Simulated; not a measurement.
Input and command of a calculation (plane waves; scalar-relativistic PAW potentials unless the input names others):

```yaml
crystal:
  lattice:
    - [0.0, 2.9168445202, 2.9168445202]
    - [2.9168445202, 0.0, 2.9168445202]
    - [2.9168445202, 2.9168445202, 0.0]
  atoms:
    - { symbol: Cu, position: [0.75, 0.75, 0.75] }
    - { symbol: Cu, position: [0.25, 0.25, 0.25] }
    - { symbol: Se, position: [0.0, 0.0, 0.0] }
basis:
  ecutwfc: 420
kpoints:
  mp_grid: { grid: [14, 14, 14] }
hamiltonian:
  xc: pbe
  hubbard: { sites: [{ species: Se, l: f, u_eff: 30.0 }] }
scf:
  occupations: { method: gaussian, width: 0.1 }
  max_iter: 80
output:
  forces: true
  eigenvalues: true
  stress: true
```

```bash
dft run input.yaml --threads 1 --pin off --max-ram 2560MiB --backend cpu --events-out ev --progress --plain --runs-dir out
```

**Question.** Will this input run?

**Answer.** The program refuses it, because of a U on a shell that isn't there (hamiltonian.hubbard: not typed → {"sites": [{"species": "Se", "l": "f", "u_eff": 30.0}]}). Without that key it is accepted.

Abridged log:
```
Error: inconsistent input (hamiltonian.hubbard.sites[].l, hamiltonian.hubbard.sites[].shell): the file of Se doesn't list 4f, and it can't be added: PBE doesn't bind the shell 4f of the free atom, whose level lies at +1.12 eV. Type an atom or ion with it (hamiltonian.pseudopotentials.projection_atoms), take another file or name another shell
```